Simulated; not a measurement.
**Notes on Ba2BiSbO6**

```
Ba Bi Sb O
1.0
     0.00000    6.01443    0.00000
     3.01574   -3.00722    4.25110
     3.04781    3.00722   -4.25110
Ba Bi Sb O
2 1 1 6
Direct
  0.24840 0.75090 0.25410
  0.75160 0.24910 0.74590
  0.00000 0.00000 0.00000
  0.50000 0.50000 0.50000
  0.26850 0.31970 0.78270
  0.73150 0.68030 0.21730
  0.23882 0.24252 0.29688
  0.29318 0.75748 0.70312
  0.76118 0.75748 0.70312
  0.70682 0.24252 0.29688
```

The numbers come from plane-wave PAW DFT: PBEsol, no spin polarisation, 420 eV, 5×5×5 Γ-centred k points, fermi-dirac occupations (width 0.1 eV). Nothing was relaxed.

Q: What is the formation energy?

A: -2.11 eV an atom against the elements' usual phases (free molecules for gases, crystals otherwise, with no correction for O₂ or N₂), so it is bound against them; other compounds may still compete. Relaxing would lower it.

Q: Is there a gap, and of what kind?

A: The gap is 1.79 eV, indirect (the least direct gap found is 2.83 eV). A semilocal functional usually gives too small a gap.

Q: Which orbitals make up the band edges?

A: Within 0.7 eV of the edges, the states project mainly on O p (74 %) and Bi s (18 %) below the gap and on Bi p (37 %), O p (22 %) and Sb s (19 %) above it.

Q: Where is the largest force?

A: The largest is on O5 (and as large on other atoms): 0.23 eV/Å, components (0.13, 0.00, -0.19). It makes 155° with the line to a nearest neighbour, Sb4 at 1.99 Å, pointing away from it.

Origin: a database entry at a rescaled volume. Caveats: no spin-orbit coupling, which can shift this gap by tenths of an eV; the mesh misses a band edge that the path finds.

Timing: the run behind this (10 atoms in its input) took 36 s of wall time on one thread (processor not recorded). The program was a development build.
